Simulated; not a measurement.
Runs of the program on SnS. It takes space group Fm-3m (No. 225, cubic). Conventional cell: a = 5.800 Å, b = 5.800 Å, c = 5.800 Å, α = 90.00°, β = 90.00°, γ = 90.00°. Around Sn (site symmetry m-3m) lie 6 S at 2.90 Å. S (site symmetry m-3m) is surrounded by 6 Sn at 2.90 Å. Measurements of this composition are mostly on another form, of space group No. 62.

| task | level | spin | cell | k mesh | cutoff (eV) | points for each segment of the path | gap on the mesh (eV) | pressure (GPa) | relaxed volume (Å³/atom) |
| --- | --- | --- | --- | --- | --- | --- | --- | --- | --- |
| relaxation of cell and atoms | RPBE+D4 | off | relaxed | 8 × 8 × 8 | 420 | - | (b) | 0.0 | (c) |
| band structure | r2SCAN | SOC, no magnetisation | as given | 6 × 6 × 6 | 500 | 14 | - | (a) | - |
| relaxation of cell and atoms | PBEsol+D4 | off | relaxed | 8 × 8 × 8 | 420 | - | 0.72 | 0.0 | 23.10 |
| relaxation of cell and atoms | PBEsol+D3(BJ) | off | relaxed | 8 × 8 × 8 | 420 | - | 0.74 | 0.0 | 22.81 |
| relaxation of cell and atoms | RPBE+D3(BJ) | off | relaxed | 8 × 8 × 8 | 420 | - | 0.61 | 0.0 | 20.28 |

Alike in all rows: potentials or basis built-in PAW; smearing fermi-dirac 0.05 eV.

Q: Fill in the values left out.

A: (a) -0.2; (b) 0.65; (c) 23.80.

Caveats: the PAW data sets come from PBE, with cores solved anew for the run's functional, which leaves a small shift of forces and pressure; the plane-wave basis is chosen anew once the cell has moved, so the energies of steps on either side of that aren't comparable (some runs); spin-orbit coupling is left out, which moves the levels of the heavy elements (some runs); the volume moved by over 15 % (some runs); the volume moved by -17 % from the deposited cell, more than functionals usually miss (some runs).

A k mesh can miss the band edges, and rows without SOC leave out spin-orbit coupling on Sn.

Runs at the PBE level aren't shown here.

Wall time of the runs with 2 atoms in the input: RPBE+D4 cell relaxation, 1.9 s; PBEsol+D3(BJ) cell relaxation, 2.1 s; RPBE+D3(BJ) cell relaxation, 2.1 s; PBEsol+D4 cell relaxation, 2.3 s; r2SCAN band structure with spin-orbit coupling, 14 s. They ran on 2 threads of Intel Xeon 6975P-C (Granite Rapids). Launch command: `dft run input.yaml --threads 2 --pin off --max-ram 5632MiB --backend cpu --events-out ev --progress --plain --runs-dir out`. Each time covers all that its run computed. The hosts were shared, and the program was a development build.
